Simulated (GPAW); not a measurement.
**HoCd in GPAW: convergence with plane-wave cutoff (eV)**

HoCd:

```
Ho Cd
1.0
     3.70492    0.00000    0.00000
     0.00000    3.70492    0.00000
     0.00000    0.00000    3.70492
Ho Cd
1 1
Direct
  0.50000 0.50000 0.50000
  0.00000 0.00000 0.00000
```

The cell comes from a database or a generator and needn't be the stable form of this composition.

* Program: GPAW 26.7.0
* Task: convergence study
* Functional: PBE
* Potentials or basis: GPAW PAW data sets (gpaw-data 1.2.1)
* Cutoff: 300 eV
* Basis: pw
* k mesh: 6 × 6 × 6
* Occupations: fermi-dirac, width 0.05 eV
* Spin: collinear spin, ferromagnetic start
* Starting moments: [4.0, 0.0] μB

These are the settings of the first run; the series varies plane-wave cutoff (eV), with any setting tied to it.

Hardware: 1 thread of Intel(R) Xeon(R) Platinum 8488C (Sapphire Rapids), on a shared host.

```csv
plane-wave cutoff (eV),"energy less the tightest run, at zero smearing (meV/atom)",pressure (GPa),largest site moment (μB),SCF cycles,CPU time (s),peak memory (GiB)
300,365.67,0.67,3.48,17,20,0.16
350,247.29,-0.45,3.47,17,22,0.17
400,127.89,0.06,3.47,17,32,0.18
500,24.55,2.81,3.46,17,31,0.19
600,15.55,3.31,3.46,17,49,0.21
700,7.84,3.20,3.46,17,56,0.23
800,3.05,3.39,3.46,17,56,0.25
1000,1.49,3.38,3.46,17,89,0.3
1200,0.00,3.45,3.46,17,100,0.34
```

Against the tightest run, the pressure stays within 0.1 GPa from 800 on; the largest site moment stays within 0.02 μB from 300 on. Not settled before the last step: the energy (to 1 meV/atom). The tightest run that finished is the yardstick and may itself not be fully converged.

Caveat, for the tightest run too: one-centre terms of the f shell are cut off; the magnetic or orbital state may not be the lowest. The state reached can hang on the start; a lower one may exist.
